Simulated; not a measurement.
The system is BaSn5.

```xyz
6
Lattice="5.3873 0.0000 0.0000 -2.6937 4.6656 0.0000 0.0000 0.0000 7.3131" Properties=species:S:1:pos:R:3 pbc="T T T"
Ba    0.0000    0.0000    3.6565
Sn    0.0000    3.1104    5.8212
Sn    0.0000    3.1104    1.4919
Sn    2.6937    1.5552    1.4919
Sn    0.0000    0.0000    0.0000
Sn    2.6937    1.5552    5.8212
```

The cell is a database's computed one.

```yaml
Program: an electronic-structure code
Task: single point
Functional: PBEsol
Potentials_or_basis: built-in PAW
Cutoff: "420 eV (not typed: the program's choice for these potentials)"
k_mesh: 6 × 6 × 4
Occupations: fermi-dirac, width 0.05 eV
Spin: no spin polarisation
```

On this cell: pressure -1.8 GPa; largest force 0.086 eV/Å; band gap on the k mesh none (metal or under the smearing width).

The same run follows on a disturbed copy (atoms moved at random, drawn with an rms of 0.05 Å):

```xyz
6
Lattice="5.3873 0.0000 0.0000 -2.6937 4.6656 0.0000 0.0000 0.0000 7.3131" Properties=species:S:1:pos:R:3 pbc="T T T"
Ba    0.0013    0.0299    3.6182
Sn   -0.0317    3.1137    5.7939
Sn   -0.0148    3.0820    1.5295
Sn    2.7069    1.5424    1.4839
Sn   -0.0142    0.0259    0.0047
Sn    2.6919    1.5807    5.8154
```

What changes?

The energy (extrapolated to zero smearing) moves by +3.2 meV/atom; pressure -1.9 GPa; largest force 0.304 eV/Å; band gap on the k mesh none (metal or under the smearing width).

Forces in eV/Å, atoms in the order of the input:
```
Ba  -0.016 -0.055  0.142
Sn   0.101  0.060  0.238
Sn   0.074  0.099 -0.277
Sn  -0.094 -0.003 -0.100
Sn   0.011 -0.035 -0.069
Sn  -0.076 -0.065  0.067
```

Stress tensor (GPa, compression positive):
```
-1.05  0.16 -0.02
 0.16 -1.26  0.03
-0.02  0.03 -3.30
```

Caveats: the PAW data sets come from PBE, with cores solved anew for the run's functional, which leaves a small shift of forces and pressure.

Of two timed runs behind this (PBEsol single point; inputs of 6 atoms), the shorter needed 7.2 s of wall time and the longer 42 s, on one thread of Intel Xeon at 2.3 GHz. Launch command: `dft run input.yaml --threads 1 --pin off --max-ram 3584MiB --backend cpu --events-out ev --progress --plain --runs-dir out`. The hosts were shared, so the times are rough. The program was a development build.
